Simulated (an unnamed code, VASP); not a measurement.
# InAs in two plane-wave programs, part 3 of 5

Aim: how closely do two programs agree when they are given the same cell, functional and k mesh? Of the first pair: The structure shown is the end of the unnamed-code relaxation below.

VASP 6.6.1 and the unnamed code.

So far: Set-up; the unnamed code: relaxation, r2SCAN; VASP: single point, r2SCAN, cell relaxed in part, pair 1.

## 3. VASP: single point, r2SCAN, cell relaxed in part, pair 1 (continued)

Level of this step: r2SCAN; plane waves and PAW (As, In_d) (VASP).

Numbers of over 12 decimals in the logs are rounded to 6 here.

OUTCAR, selected parts (step 3):

```text
ion  position               nearest neighbor table
   1  0.748  0.748  0.748-   2 2.65   2 2.70   2 2.70   2 2.70
   2  0.002  0.002  0.002-   1 2.65   1 2.70   1 2.70   1 2.70

  LATTYP: Found a trigonal (rhomboedric) cell.
 ALAT       =     4.3155259648
 COS(alpha) =     0.4686213948

 Subroutine GETGRP returns: Found  6 space group operations
 (whereof  6 operations were pure point group operations)

The static configuration has the point symmetry C_3v.

   k-points           NKPTS =   1728   k-points in BZ     NKDIM =   1728   number of bands    NBANDS=     15

   dimension x,y,z NGX =    36 NGY =   36 NGZ =   36
   dimension x,y,z NGXF=    72 NGYF=   72 NGZF=   72

   ENCUT  =  550.0 eV  40.42 Ry    6.36 a.u.   8.25  8.25  8.25*2*pi/ulx,y,z

   NELECT =      18.0000    total number of electrons

 k-points in reciprocal lattice and weights: Points of the shifted mesh
   0.04166667  0.04166667  0.04166667       0.001
   0.04166667  0.04166667  0.12500000       0.001
   0.04166667  0.04166667  0.20833333       0.001
   0.04166667  0.04166667  0.29166667       0.001
   0.04166667  0.04166667  0.37500000       0.001
   0.04166667  0.04166667  0.45833333       0.001
   0.04166667  0.04166667  0.54166667       0.001
   0.04166667  0.04166667  0.62500000       0.001
   0.04166667  0.04166667  0.70833333       0.001
[...]
0.95833333  0.95833333  0.87500000       0.001
   0.95833333  0.95833333  0.95833333       0.001

 average (electrostatic) potential at core
       1 -54.8042       2-102.8419

 E-fermi :   3.8231

 k-point     1 :       0.0417    0.0417    0.0417
  band No.  band energies     occupation
    ...
      5     -11.0449      2.00000
      6      -8.2571      2.00000
      7       2.9934      2.00000
      8       3.4578      2.00000
      9       3.4578      2.00000
     10       4.0532      0.00000
     11       7.6944      0.00000
     12       7.6944      0.00000
     13       8.1117      0.00000
     14      11.5156      0.00000
    ...

 k-point     2 :       0.0417    0.0417    0.1250
  band No.  band energies     occupation
    ...
      5     -11.0440      2.00000
      6      -8.1684      2.00000
      7       2.0311      2.00000
      8       3.4109      2.00000
      9       3.4234      2.00000
     10       4.6087      0.00000
     11       7.7357      0.00000
     12       7.7798      0.00000
     13       8.3397      0.00000
     14      12.0248      0.00000
    ...

 k-point     3 :       0.0417    0.0417    0.2083
  band No.  band energies     occupation
    ...
      5     -11.0427      2.00000
      6      -7.9609      2.00000
      7       0.8507      2.00000
      8       3.2028      2.00000
      9       3.2596      2.00000
     10       5.0337      0.00000
     11       7.9394      0.00000
     12       8.0627      0.00000
     13       8.7997      0.00000
     14      12.0953      0.00000
    ...

  Total       -0.8062510     -0.8062510     -0.8062510      0.4074120      0.4074120      0.4074120
  in kB      -21.7311935    -21.7311935    -21.7311935     10.9811329     10.9811329     10.9811329
  external PRESSURE =     -21.7311935 kB  Pullay stress =       0.0000000 kB

  energy-cutoff  :      550.00
  volume of cell :       59.44
      direct lattice vectors                 reciprocal lattice vectors
    -0.095036100  3.050797641  3.050797641    -0.156425614  0.161455140  0.161455140
     3.050797641 -0.095036100  3.050797641     0.161455140 -0.156425614  0.161455140
     3.050797641  3.050797641 -0.095036100     0.161455140  0.161455140 -0.156425614

 POSITION                                       TOTAL-FORCE (eV/Angst)
 -----------------------------------------------------------------------------------
      4.49056      4.49056      4.49056         0.000075      0.000075      0.000075
      0.01436      0.01436      0.01436        -0.000075     -0.000075     -0.000075
 -----------------------------------------------------------------------------------
    total drift:                                0.000022      0.000022      0.000022

  FREE ENERGIE OF THE ION-ELECTRON SYSTEM (eV)
  ---------------------------------------------------
  free  energy   TOTEN  =       -38.0269151701 eV

  energy  without entropy=      -38.0269151701  energy(sigma->0) =      -38.02691517

 total charge
# of ion       s       p       d       tot
------------------------------------------
    1        1.219   1.566   0.019   2.804
    2        0.836   0.692   9.882  11.410
--------------------------------------------------
tot          2.055   2.258   9.901  14.214

[... 3 further parts left out ...]
```

The PAW data sets were made with PBE, which is usual practice but a small mismatch for other functionals.

## 4. Comparison

Known differences besides the potentials themselves: VASP keeps PBE cores, the unnamed code makes them for the functional; the data sets hold 28 valence electrons in the unnamed code (on its PAW soft_1 files) and 18 in VASP; the cutoff is 500 eV in the unnamed code and 550 eV in VASP; the unnamed code's pressure holds a Pulay correction, VASP's none. Total energies have different zeros and are not compared.

Both answers:

```tsv
quantity	unnamed code	VASP	difference
pressure (GPa)	-2.19	-2.17	-0.01
gap on the k mesh (eV)	0.462	0.460	+0.001
```

A gap on the mesh is an upper bound, since the band edges may lie between its points.

## 5. The unnamed code: relaxation, r2SCAN

The two programs are compared at the cell with which this relaxation starts, whose forces are those of its first step. The cell compared in this pair holds 60.60 Å³, against 59.44 Å³ for the pair before.

The structure compared here is the start of the unnamed-code relaxation; VASP solves that cell, so the two are compared at the walk's first step.

File input.yaml:

```yaml
crystal:
  lattice:
    - [-0.1153974834, 3.0609783327, 3.0609783327]
    - [3.0609783327, -0.1153974834, 3.0609783327]
    - [3.0609783327, 3.0609783327, -0.1153974834]
  atoms:
    - { symbol: As, position: [0.7476092402, 0.7476092402, 0.7476092402] }
    - { symbol: In, position: [0.0023907598, 0.0023907598, 0.0023907598] }
  conventional_axes: [[-1, 1, 0], [0, -1, 1], [1, 1, 1]]
kpoints:
  mp_grid: { grid: [12, 12, 12], shift: [0.5, 0.5, 0.5] }
hamiltonian:
  xc: r2scan
  pseudopotentials: { kind: paw, paw: { folder: soft_1 } }
scf:
  occupations: { method: gaussian, width: 0.01 }
output:
  forces: true
  stress: true
  eigenvalues: true
relax:
  adjacent_minimum: "off"
  f_tol: 0.001
  max_steps: 60
  cell: { stress_tol: 0.01, fix: [a, b, angles] }
```

Command:

```sh
> dft run input.yaml --threads 4 --pin off --max-ram 10240MiB --backend cpu --events-out ev --progress --plain --runs-dir out
```

The log of the run:

```text
[...]
Crystal: 2 atoms, lattice volume = 60.602 Å³
Basis set: ecut = 500 eV, 1519 PW (Γ), exchange–correlation on 128×128×128 points (64 copies of the dense FFT grid, shifted against one another)
Bands: 18, of which v1, the nominal top of the filled ones, is band 14 counted from 1 (13 counted from 0)
Symmetry: 6 space group operations
[...]
k-point 181: bands = [... 10 lower, -3.9208, 1.0473, 4.7790, 5.1804, 7.4847, 10.8967, 11.2562, 13.5475]
--- Relaxed structure (4 steps of the walk, 4 accepted, 1 SCFs on fresh bases) ---
[...]
cell:  # Å, volume = 60.2819 Å³
    - [-0.125986, 3.050390, 3.050390]
    - [3.050390, -0.125986, 3.050390]
    - [3.050390, 3.050390, -0.125986]
  atoms:
    - { symbol: As, position: [0.746898, 0.746898, 0.746898] }
    - { symbol: In, position: [0.00310223, 0.00310223, 0.00310223] }
[key lines of the parts left out:]
SCF converged after 4 iterations
Free energy (F): -10477.186269 eV
Fermi energy:    6.615156 eV
P = ⅓ Tr σ = -2.8036 GPa (-28.036 kbar)
```

The job ended after 51 s (4 threads of Arm Neoverse V2, shared host; peak memory 0.7 GiB).

(Continued in part 4 of 5.)

[Lines on the potential files, build, host, timing and source positions are cut from VASP's logs without a mark.]

[Logs are printed without paths, hosts, clocks, repeated set-up lines and the standing remarks that a program may print on its own settings, such as how far it seeks lower states.]

[Hosts, paths, dates, database ids (printed as entryN), source tags and the programs' standing remarks are cut or masked in the printed files.]

[VASP runs that did not converge can be left out without a line of their own.]
